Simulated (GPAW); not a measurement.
Write an ASE script for GPAW 26.7.0 that does the following.

```yaml
Task: equation of state
Functional: PBEsol
Dispersion: D4
Potentials_or_basis: PAW data sets generated in the run's folder for this functional
Cutoff: 600 eV
Basis: pw
k_mesh: 6 × 6 × 6
Occupations: fermi-dirac, width 0.05 eV
Spin: no spin polarisation
Maxiter: 150
Eos_scales: "[0.94, 0.96, 0.98, 1.0, 1.02, 1.04, 1.06]"
```

The structure of CsI lies in CsI.cif:

```cif
data_CsI
_cell_length_a 4.56670000
_cell_length_b 4.56670000
_cell_length_c 4.56670000
_cell_angle_alpha 90.00000000
_cell_angle_beta 90.00000000
_cell_angle_gamma 90.00000000
_space_group_name_H-M_alt 'P1'
_space_group_name_Hall 'P 1'
_space_group_IT_number 1
loop_
_space_group_symop_operation_xyz
'x,y,z'
loop_
_atom_site_label
_atom_site_type_symbol
_atom_site_symmetry_multiplicity
_atom_site_Wyckoff_symbol
_atom_site_fract_x
_atom_site_fract_y
_atom_site_fract_z
_atom_site_occupancy
Cs1 Cs 1 a 0.0000000000 0.0000000000 0.0000000000 1
I1 I 1 a 0.5000000000 0.5000000000 0.5000000000 1
```

These files were run (other wordings do the same):

run.py

```python
from ase.calculators.mixing import SumCalculator
from ase.eos import EquationOfState
from ase.io import Trajectory, read
from ase.units import GPa
from dftd4.ase import DFTD4
from gpaw import GPAW, PW, setup_paths

setup_paths.insert(0, '.')

atoms = read('CsI.cif')

traj = Trajectory('eos.traj', 'w')
volumes, energies = [], []
for x in [0.94, 0.96, 0.98, 1.0, 1.02, 1.04, 1.06]:
    a = atoms.copy()
    a.set_cell(atoms.cell * x**(1 / 3), scale_atoms=True)
    calc = GPAW(mode=PW(600),
                xc='PBEsol',
                kpts={'size': (6, 6, 6), 'gamma': True},
                occupations={'name': 'fermi-dirac', 'width': 0.05},
                nbands=16,
                convergence={'density': 1e-05, 'energy': 1e-05},
                maxiter=150,
                txt=f'eos-{x:.2f}.txt')
    a.calc = SumCalculator([calc, DFTD4(method='pbesol')])
    energies.append(a.get_potential_energy())
    volumes.append(a.get_volume())
    p = -a.get_stress()[:3].mean() / GPa
    calc.write(f'eos-{x:.2f}.gpw')
    traj.write(a)
    print(f'{x:.2f} {volumes[-1]:10.4f} A^3 {energies[-1]:14.6f} eV {p:9.3f} GPa', flush=True)

v0, e0, B = EquationOfState(volumes, energies, eos='birchmurnaghan').fit()
print(f'V0 = {v0:.4f} A^3, E0 = {e0:.6f} eV, B0 = {B / GPa:.2f} GPa')
```

Potentials or basis: PAW data sets generated in the run's folder for this functional, pw.

Command:

```sh
$ gpaw-setup -f PBEsol Cs I
$ OMP_NUM_THREADS=1 python run.py
```

It gave:

```
Equilibrium volume : 44.38 Å³/atom (rough: see the caveat)
Bulk modulus       : 14.3 GPa (rough)
```

Caveat: the minimum lies near or beyond the end of the volumes run.

Wall time 120 s on 1 thread of Arm Neoverse V1, on a shared host, peak memory 0.25 GiB.
